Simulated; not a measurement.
# OsO₂: how the free axis answers a strain

OsO₂, P4_2/mnm, a = 4.509 Å, c = 3.206 Å. The structure is a Materials Project entry; whether it is the stable form wasn't checked. The program: PBE, PAW, 420 eV, Γ-centred 8×8×12 mesh on 6 atoms, Gaussian smearing 0.10 eV; no spin polarisation. Series: uniaxial strain along c, with a, b and atoms relaxed; x is the strain in per cent. y is the change of a in per cent of 4.509 Å.

| x (%) | y (%) |
| --- | --- |
| -6.0 | ? |
| -4.0 | 1.77 |
| -2.0 | 0.78 |
| 0.0 | 0.00 |
| 2.0 | -0.66 |
| 4.0 | -1.23 |
| 6.0 | -1.72 |

Fit y = c1 x + c2 x² to the other rows, say what c1 measures, and predict the missing y.

Least squares on the rows shown. y = −0.3752 x + 0.01535 x². So −c1 = 0.375 is Poisson's ratio for this pair of axes. At x = -6.0 the fit asked for gives 2.80 %. The run gave 3.36 %, so the fit is 0.56 % too low, 11 % of the span of the series, against an rms of 0.03 % on the fitted rows. The row lies outside the fitted range. With a term in x³ added, a fit to the same known rows predicts 2.95 %, which recovers part of the miss; the known rows don't hold the rest.

Spin–orbit coupling is left out, which can shift energies with elements as heavy as these.

Wall times with 6 atoms in the input, where recorded: PBE single point, 8.1 s on one thread of Arm Neoverse V2; PBE cell relaxation (6 runs), 83 s to 1.9 min each on one thread of Arm Neoverse V1. Each time covers all that its run computed. The hosts were shared, and the program was a development build.
